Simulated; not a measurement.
BaO (started from an entry of an open crystallographic database), relaxed with r2SCAN: space group Fm-3m (No. 225), cubic; conventional cell a = 5.544 Å, 21.30 Å³ an atom. Ba has 6 O at 2.77 Å; O has 6 Ba at 2.77 Å. The cell was then strained (x, y and z are the cube axes), with the atoms relaxed again; stress is positive in compression. Spin-unpolarised throughout; all numbers are computed.

- Uniaxial -0.92 % along x, other directions held: r2SCAN's stress changes by +1.28 GPa along the strain and +0.45 GPa across it.
- Isotropic -1.14 % on every length: the pressure changes by +2.82 GPa, and the HSE06 gap (X) goes from 3.322 to 3.200 eV.
- Epitaxial strain of +1.14 % in the (001) plane: the free normal strain is -0.80 % and the in-plane stress changes by -1.52 GPa.

Task: Estimate C₁₁, C₁₂ and the bulk modulus from the uniaxial step.

Result: With compression positive, C₁₁ ≈ −Δσ∥/ε = (-1.28)/(-0.0092) = 139 GPa and C₁₂ ≈ (-0.45)/(-0.0092) = 49 GPa; B = (C₁₁ + 2C₁₂)/3 = 79 GPa. A one-sided step carries third-order terms: it reads high by some per cent.

Task: What bulk modulus does the isotropic step give?

Result: Δ ln V = 3 ln(0.9886) = -0.0344, so B ≈ −ΔP/Δ ln V = 82 GPa, against 79 GPa from C₁₁ and C₁₂; one-sided steps of finite size carry third-order terms.

Task: Give the volume deformation potential of that gap and its pressure coefficient.

Result: a_V = ΔE_g/Δ ln V = (-0.122)/(-0.0344) = +3.55 eV; dE_g/dP = −a_V/B = -43 meV/GPa, with HSE06's gap and r2SCAN's modulus.

Task: What do the film's normal strain and stress say about the elastic constants?

Result: ε⊥/ε∥ = (-0.0080)/(+0.0114) = -0.70, which linear elasticity sets to −2C₁₂/C₁₁ = -0.70 from the uniaxial step. The biaxial modulus is M = −Δσ/ε∥ = 133 GPa (C₁₁ + C₁₂ − 2C₁₂²/C₁₁ = 154 GPa).

Task: How much elastic energy does the film store, with 21.30 Å³ an atom?

Result: u = M ε∥² = −Δσ ε∥ = +1.52 × (+0.0114) = 0.0173 GPa, and 1 GPa Å³ is 6.2415 meV: 2.30 meV an atom. The total energies of the two runs differ by 2.36 meV an atom.

The runs are scalar-relativistic, without spin-orbit coupling.

Where an edge lies off the special points, it is a point of the mesh or the k point where a search put PBE's edge or least direct gap, reused for the other functionals, whose own edges may lie a little apart.

The meshes of the hybrids are coarse, so their gaps aren't converged to the digits shown.

Wall-clock times with 2 atoms in the input: r2SCAN single point (4 runs), 1.3 to 4.8 s each; HSE06 single point (2 runs), 32 s to 1.7 min each. They ran on 4 threads of various Arm Neoverse and Intel Xeon processors. Launch command of the longest: `dft run input.yaml --threads 4 --pin off --max-ram 5529MiB --backend cpu --events-out ev --progress --plain --runs-dir out`. The times give a sense of scale, and aren't a controlled comparison. The hosts were shared with other jobs. The program was a development build.
